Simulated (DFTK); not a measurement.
## TiS under changes of volume

One of the cells (14.870 Å³/atom); the others are scaled copies at fixed shape and fractional positions:

```
Ti S
1.0
     3.26717    0.00000    0.00000
    -1.63359    2.82945    0.00000
     0.00000    0.00000    3.21706
Ti S
1 1
Direct
  0.66667 0.33333 0.00000
  0.00000 0.00000 0.50000
```

The cell comes from a database or a generator and needn't be the stable form of this composition.

* Program: DFTK 0.8.2
* Functional: PBE
* Potentials or basis: dojo.nc.sr.pbe.v0_4_1.standard.upf (PBE)
* Cutoff: 1143 eV
* k mesh: 9 × 9 × 8
* Occupations: fermi-dirac, width 0.05 eV
* Spin: no spin polarisation

```tsv
volume (Å³/atom)	energy over the lowest point (meV/atom)	pressure (GPa)
13.978	?	?
14.275	12.10	6.6
14.572	3.08	3.2
14.870	0.00	0.2
15.167	2.26	-2.6
15.465	9.30	-5.0
15.762	20.65	-7.2
```

**Question.** What does the run at 13.978 Å³/atom give?

**Answer.** Energy over the lowest point 27.75 meV/atom; pressure 10.3 GPa.

Worked out: A Birch-Murnaghan fit of order 3 (a polynomial in V^(-2/3)) to the other rows has its minimum at 14.89 Å³/atom with B0 = V·E''(V) = 143 GPa and B' = 4.4 at fixed shape and positions, which overstates the stiffness. It gives 27.71 meV/atom at 13.978 Å³/atom, against the run's 27.75, and -dE/dV = 10.3 GPa, against 10.3.

Energies are extrapolated to zero smearing.

Time and hardware: 7 timed runs behind this (PBE single point; inputs of 2 atoms) needed 73 s to 1.7 min of wall time each (median 95 s), on one thread of Intel Xeon 6975P-C (Granite Rapids). Launch command: `julia --threads=1 run.jl`. The hosts were shared, so the times are rough.
